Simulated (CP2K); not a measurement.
# V (P-1) in CP2K: further runs, part 2 of 2

CP2K 2026.2.

### Step 4. Single point, PBE, collinear spin, ferromagnetic start

Input file v_scf.inp:

```
&GLOBAL
  PROJECT v_scf
  RUN_TYPE ENERGY_FORCE
  PRINT_LEVEL LOW
&END GLOBAL
&FORCE_EVAL
  METHOD QS
  STRESS_TENSOR ANALYTICAL
  &DFT
    BASIS_SET_FILE_NAME BASIS_MOLOPT_UZH
    POTENTIAL_FILE_NAME POTENTIAL_UZH
    UKS T
    MULTIPLICITY 4
    &MGRID
      CUTOFF 450
      REL_CUTOFF 60
      NGRIDS 5
    &END MGRID
    &QS
      METHOD GPW
      EPS_DEFAULT 1.0E-9
    &END QS
    &KPOINTS
      SCHEME MONKHORST-PACK 9 9 10
      GAMMA_CENTERED T
      SYMMETRY T
      SYMMETRY_BACKEND SPGLIB
    &END KPOINTS
    &SCF
      SCF_GUESS ATOMIC
      EPS_SCF 1.0E-6
      MAX_SCF 150
      ADDED_MOS 11 14
      CHOLESKY OFF
      EPS_EIGVAL 1.0E-7
      &DIAGONALIZATION ON
        ALGORITHM STANDARD
      &END DIAGONALIZATION
      &MIXING ON
        METHOD PULAY_MIXING
        ALPHA 0.4
        BETA 1.5
        NBUFFER 6
      &END MIXING
      &SMEAR ON
        METHOD FERMI_DIRAC
        ELECTRONIC_TEMPERATURE [K] 580.226
        FIXED_MAGNETIC_MOMENT 0.66
      &END SMEAR
    &END SCF
    &XC
      &XC_FUNCTIONAL PBE
      &END XC_FUNCTIONAL
    &END XC
    &PRINT
      &KPOINTS ON
      &END KPOINTS
      &MULLIKEN ON
      &END MULLIKEN
      &MO ON
        ENERGIES T
        OCCUPATION_NUMBERS T
        &EACH
          QS_SCF 0
        &END EACH
        ADD_LAST NUMERIC
      &END MO
      &LOWDIN ON
      &END LOWDIN
      &HIRSHFELD ON
        SHAPE_FUNCTION DENSITY
      &END HIRSHFELD
      &E_DENSITY_CUBE ON
        STRIDE 1
      &END E_DENSITY_CUBE
      &V_HARTREE_CUBE ON
        STRIDE 1
      &END V_HARTREE_CUBE
      &ELF_CUBE ON
        STRIDE 1
      &END ELF_CUBE
    &END PRINT
  &END DFT
  &SUBSYS
    &CELL
      ABC 2.7642452479 2.5867664363 2.6937881377
      ALPHA_BETA_GAMMA 57.8110299157 58.5189801372 63.7604953511
      PERIODIC XYZ
    &END CELL
    &COORD
      V   0.0000000000 0.0000000000 0.0000000000
    &END COORD
    &KIND V
      BASIS_SET DZVP-MOLOPT-PBE-GTH-q13
      POTENTIAL GTH-PBE-q13
      MAGNETIZATION 2.0
    &END KIND
    &PRINT
      &ATOMIC_COORDINATES ON
      &END ATOMIC_COORDINATES
      &CELL ON
      &END CELL
    &END PRINT
  &END SUBSYS
  &PRINT
    &FORCES ON
    &END FORCES
    &STRESS_TENSOR ON
    &END STRESS_TENSOR
  &END PRINT
&END FORCE_EVAL
```

Potentials or basis: POTENTIAL_UZH V GTH-PBE-q13; DZVP-MOLOPT-PBE-GTH basis.

Started as:

```console
$ OMP_NUM_THREADS=1 cp2k.psmp -i v_scf.inp -o v_scf.out
```

v_scf.out:

```text

 CP2K| version string:                                       CP2K version 2026.2
 CP2K| Input file name                                                 v_scf.inp

 GLOBAL| Force Environment number                                              1
 GLOBAL| Basis set file name                                    BASIS_MOLOPT_UZH
 GLOBAL| Potential file name                                       POTENTIAL_UZH
 GLOBAL| MM Potential file name                                     MM_POTENTIAL
 GLOBAL| Coordinate file name                                      __STD_INPUT__
 GLOBAL| Method name                                                        CP2K
 GLOBAL| Project name                                                      v_scf
 GLOBAL| Run type                                                   ENERGY_FORCE
 GLOBAL| FFT library                                                       FFTW3
[... 8 lines left out ...]
 GLOBAL| CPU model name                                                  UNKNOWN

 CELL| Volume [angstrom^3]:                                            13.538513
 CELL| Vector a [angstrom]:       2.764     0.000     0.000   |a| =     2.764245
 CELL| Vector b [angstrom]:       1.144     2.320     0.000   |b| =     2.586766
 CELL| Vector c [angstrom]:       1.407     0.906     2.111   |c| =     2.693788
 CELL| Angle (b,c), alpha [degree]:                                    57.811030
 CELL| Angle (a,c), beta  [degree]:                                    58.518980
 CELL| Angle (a,b), gamma [degree]:                                    63.760495
 CELL| Numerically orthorhombic:                                              NO
 CELL| Periodicity                                                           XYZ

 CELL_REF| Volume [angstrom^3]:                                        13.538513
 CELL_REF| Vector a [angstrom     2.764     0.000     0.000   |a| =     2.764245
 CELL_REF| Vector b [angstrom     1.144     2.320     0.000   |b| =     2.586766
 CELL_REF| Vector c [angstrom     1.407     0.906     2.111   |c| =     2.693788
[... 541 lines left out ...]
                           Hirshfeld Charges

  #Atom  Element  Kind  Ref Charge     Population       Spin moment  Net charge
      1       V      1      13.000    8.000   5.000            3.000     -0.000

  Total Charge                                                           -0.000
 !-----------------------------------------------------------------------------!

 LOWDIN POPULATION ANALYSIS

 #  Atom  Element  Kind  Atomic population (alpha,beta) Net charge  Spin moment
       1     V        1         8.000000     5.000000     0.000000     3.000000
 # Total charge and spin        8.000000     5.000000     0.000000     3.000000

               ----- ELF is computed on the real space grid -----

 ELF is written in Cube    file format to the file:

 v_scf-ELF_S1-1_0.cube

 ELF is written in Cube    file format to the file:

 v_scf-ELF_S2-1_0.cube

 ENERGY| Total FORCE_EVAL ( QS ) energy [hartree]            -71.243230924034791

 FORCES| Atomic forces [hartree/bohr]
 FORCES|   Atom     x               y               z               |f|
 FORCES|      1 -1.26244558E-14 -1.30259864E-14  2.72425782E-15   1.83432491E-14
 FORCES| Sum    -1.26244558E-14 -1.30259864E-14  2.72425782E-15
 FORCES| Total atomic force                                       1.83432491E-14

 STRESS| Analytical stress tensor [bar]
 STRESS|                        x                   y                   z
 STRESS|      x        3.12557830302E+05   8.83380379982E+04   1.42222023922E+04
 STRESS|      y        8.83380379982E+04   4.75582872807E+05  -7.71449703816E+04
 STRESS|      z        1.42222023922E+04  -7.71449703816E+04   5.38623952645E+05
 STRESS| 1/3 Trace                                             4.42254885251E+05
 STRESS| Determinant                                           7.37115247278E+16

 STRESS| Eigenvectors and eigenvalues of the analytical stress tensor [bar]
 STRESS|                        1                   2                   3
 STRESS| Eigenvalues   2.66296611000E+05   4.64311494141E+05   5.96156550613E+05
 STRESS|      x           0.884004543488      0.442576744261     -0.150538342396
 STRESS|      y          -0.435637989470      0.663101280114     -0.608700447216
 STRESS|      z          -0.169574494610      0.603674181782      0.778987787470
```

It took 2.9 min on 1 thread of Arm Neoverse V2, shared host; peak memory 0.31 GiB.

Results:

* Free energy: -1938.6269 eV
* Pressure: 44.2 GPa
* Net moment: 3.00 μB per cell
* Absolute moment: 3.00 μB per cell
* Site moments: V +3.00 μB

Caveat: the moment is held away from its start; the pressure on the cell as given is tens of GPa; the basis of atomic orbitals isn't converged, which shifts pressures, moduli and gaps.

### Step 5. Single point, PBE, collinear spin, ferromagnetic start

v_scf.inp: that of step 4 with these lines changed.

```diff
@@ -47,3 +47,3 @@
         ELECTRONIC_TEMPERATURE [K] 580.226
-        FIXED_MAGNETIC_MOMENT 0.66
+        FIXED_MAGNETIC_MOMENT 1.34
       &END SMEAR
```

Started as:

```console
$ OMP_NUM_THREADS=1 cp2k.psmp -i v_scf.inp -o v_scf.out
```

It took 2.9 min on 1 thread of Arm Neoverse V2, shared host; peak memory 0.31 GiB.

It converged, with:

```yaml
Free_energy: -1938.6269 eV
Pressure: 44.2 GPa
Net_moment: 3.00 μB per cell
Absolute_moment: 3.00 μB per cell
Site_moments: V +3.00 μB
```

Stress tensor (GPa, compression positive):
```
31.26  8.83  1.42
 8.83 47.56 -7.71
 1.42 -7.71 53.86
```

Caveat: the pressure on the cell as given is tens of GPa; the basis of atomic orbitals isn't converged, which shifts pressures, moduli and gaps.

### Step 6. Single point, PBE, collinear spin, ferromagnetic start

v_scf.inp: that of step 5 with these lines changed.

```diff
@@ -47,3 +47,3 @@
         ELECTRONIC_TEMPERATURE [K] 580.226
-        FIXED_MAGNETIC_MOMENT 1.34
+        FIXED_MAGNETIC_MOMENT 2.66
       &END SMEAR
```

Potentials or basis: POTENTIAL_UZH V GTH-PBE-q13; DZVP-MOLOPT-PBE-GTH basis.

Started as:

```console
$ OMP_NUM_THREADS=1 cp2k.psmp -i v_scf.inp -o v_scf.out
```

It took 2.8 min on 1 thread of Arm Neoverse V2, shared host; peak memory 0.31 GiB.

The run converged. Its results:

```
Free energy     : -1938.6269 eV
Pressure        : 44.2 GPa
Net moment      : 3.00 μB per cell
Absolute moment : 3.00 μB per cell
Site moments    : V +3.00 μB
```

Stress tensor (GPa, compression positive):
```
31.26  8.83  1.42
 8.83 47.56 -7.71
 1.42 -7.71 53.86
```

Caveat: the pressure on the cell as given is tens of GPa; the basis of atomic orbitals isn't converged, which shifts pressures, moduli and gaps.

### Step 7. Overview

```csv
fixed moment (μB),pressure (GPa),moment (μB)
2.0,44.2,3.00
0.0,4.5,0.00
0.66,44.2,3.00
1.34,44.2,3.00
2.66,44.2,3.00
```

Alike in all rows: task single point; level PBE; potentials or basis POTENTIAL_UZH V GTH-PBE-q13; DZVP-MOLOPT-PBE-GTH basis; spin collinear, ferromagnetic start; cell as given; k mesh 9 × 9 × 10; smearing fermi-dirac 0.05 eV.

Caveats: the basis of atomic orbitals isn't converged, which shifts pressures, moduli and gaps; the pressure on the cell as given is tens of GPa (some runs); the moment is held away from its start (some runs).

Absolute energies hang on the potentials; compare differences alone.
